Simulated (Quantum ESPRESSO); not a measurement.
CaHBr:

```
Br Ca H
1.0
     3.85800    0.00000    0.00000
     0.00000    3.85800    0.00000
     0.00000    0.00000    7.91100
Br Ca H
2 2 2
Direct
  0.50000 0.00000 0.33000
  0.00000 0.50000 0.67000
  0.50000 0.00000 0.86000
  0.00000 0.50000 0.14000
  0.50000 0.50000 0.00000
  0.00000 0.00000 0.00000
```

Base run:

- Program: Quantum ESPRESSO 7.5
- Functional: LDA
- Potentials or basis: GBRV 1.5 LDA
- Cutoff: 612 eV
- Density cutoff: 4898 eV
- k mesh: 7 × 7 × 4
- Occupations: fermi-dirac, width 0.05 eV
- Spin: no spin polarisation

Its results: band gap on the k mesh 3.55 eV, indirect (least direct gap 3.81 eV); pressure -2.7 GPa; largest force 1.115 eV/Å.

Q: The run is repeated on the same cell with these changes: functional from LDA to r2SCAN; potentials or basis from GBRV 1.5 LDA to SG15 PBE 1.2; cutoff from 612 eV to 952 eV; density cutoff from 4898 eV to 3810 eV. What comes out?

A: Band gap on the k mesh 4.36 eV, indirect (least direct gap 4.70 eV); pressure 0.8 GPa; largest force 1.223 eV/Å.

Caveats: some levels on the path didn't converge; the mesh misses the band edges, which the band path finds closer together; forces of over 1 eV/Å show positions far from the minimum, so gaps and moduli don't describe the material at rest (some runs); the potentials were made for another functional, which shifts forces and pressure (some runs).

Wall-clock times with 6 atoms in the input: LDA band structure, 74 s; r2SCAN band structure, 20 min. They ran on 2 MPI ranks of Intel Xeon Platinum 8375C (Ice Lake). This isn't a like-for-like benchmark. The hosts were shared with other jobs, which can slow a run.
